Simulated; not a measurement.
The system is Al2Os.

```xyz
3
Lattice="-1.5777 1.5777 4.1513 1.5777 -1.5777 4.1513 1.5777 1.5777 -4.1513" Properties=species:S:1:pos:R:3 pbc="T T T"
Os    0.0000    0.0000    0.0000
Al    0.0000    0.0000    5.4907
Al    0.0000    0.0000    2.8118
```

The cell comes from a database or a generator and needn't be the stable form of this composition.

- Program: an electronic-structure code
- Task: relaxation of cell and atoms
- Functional: PBE
- Potentials or basis: built-in PAW
- Cutoff: 420 eV (not typed: the program's choice for these potentials)
- k mesh: 12 × 12 × 12
- Occupations: fermi-dirac, width 0.05 eV
- Spin: no spin polarisation

At the start: volume 13.78 Å³/atom.

Where does the relaxation end?

It ends after 5 steps and the volume is 14.09 Å³/atom (+2.2 %); space group I4/mmm (No. 139, to 0.05 Å).

Step by step:
```csv
step,energy change (eV),largest force (eV/Å),volume (Å³)
1,0.0000,0.1076,41.33
2,-0.0112,0.0030,42.59
3,-0.0129,0.0051,42.27
4,-0.0129,0.0012,42.26
5,-0.0133,0.0011,42.26
```

Final structure:
```
Os Al
1.0
    -1.59141    1.59141    4.17128
     1.59141   -1.59141    4.17128
     1.59141    1.59141   -4.17128
Os Al
1 2
Direct
  0.00000 0.00000 0.00000
  0.66170 0.66170 0.00000
  0.33830 0.33830 0.00000
```

Caveat: the plane-wave basis is chosen anew once the cell has moved, so the energies of steps on either side of that aren't comparable.

Cost: the PBE cell relaxation behind this (3 atoms in its input) took 23 s on 2 threads of Arm Neoverse N1, with a peak memory of 0.39 GiB. Command: `dft run input.yaml --threads 2 --pin off --max-ram 5632MiB --backend cpu --events-out ev --progress --plain --runs-dir out`. The host was shared with other jobs. The program was a development build.
